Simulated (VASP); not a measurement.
Crystal: MgTe.

```
CELL_PARAMETERS angstrom
4.52000 0.00000 0.00000
-2.26000 3.91443 0.00000
0.00000 0.00000 7.33000
ATOMIC_POSITIONS crystal
Te 0.66667 0.33333 0.88500
Te 0.33333 0.66667 0.38500
Mg 0.66667 0.33333 0.50000
Mg 0.33333 0.66667 0.00000
```

| Property | Result |
| --- | --- |
| Program | VASP 6.6.1 |
| Task | relaxation of cell and atoms |
| Functional | PBE |
| Potentials or basis | VASP PAW PBE potentials, release 54 (Te, Mg) |
| Cutoff | 580 eV |
| k mesh | 7 × 7 × 4 |
| Occupations | fermi-dirac, width 0.05 eV |
| Spin | no spin polarisation |

At the start: pressure 2.4 GPa; volume 32.42 Å³/atom.

**Question.** How do energy, volume and symmetry change on relaxing?

**Answer.** Over 8 steps the energy falls by 17.8 meV/atom and the volume is 34.44 Å³/atom (+6.2 %); space group P6_3mc (No. 186, to 0.05 Å).

Step by step:
```
step  energy change (eV)  largest force (eV/Å)  pressure (GPa)  volume (Å³)
   1              0.0000                0.2351            2.41       129.69
   2             -0.0666                0.0601           -0.31       139.07
   3             -0.0675                0.0769           -0.03       137.97
   4             -0.0675                0.0743           -0.08       138.14
   5             -0.0686                0.0519           -0.05       138.02
   6             -0.0698                0.0164            0.04       137.68
   7             -0.0706                0.0125            0.04       137.71
   8             -0.0713                0.0043            0.02       137.78
```

Final structure:
```
Te Mg
1.0
     4.60606    0.00000    0.00000
    -2.30303    3.98897    0.00000
     0.00000    0.00000    7.49875
Te Mg
2 2
Direct
  0.66667 0.33333 0.88060
  0.33333 0.66667 0.38060
  0.66667 0.33333 0.50440
  0.33333 0.66667 0.00440
```

The PBE cell relaxation behind this (4 atoms in its input) needed 2.1 min of wall time on one MPI rank of Intel Xeon Platinum 8559C (Emerald Rapids). The command was `mpirun -np 1 vasp_std > vasp.out`. The host was shared, so the time is rough.
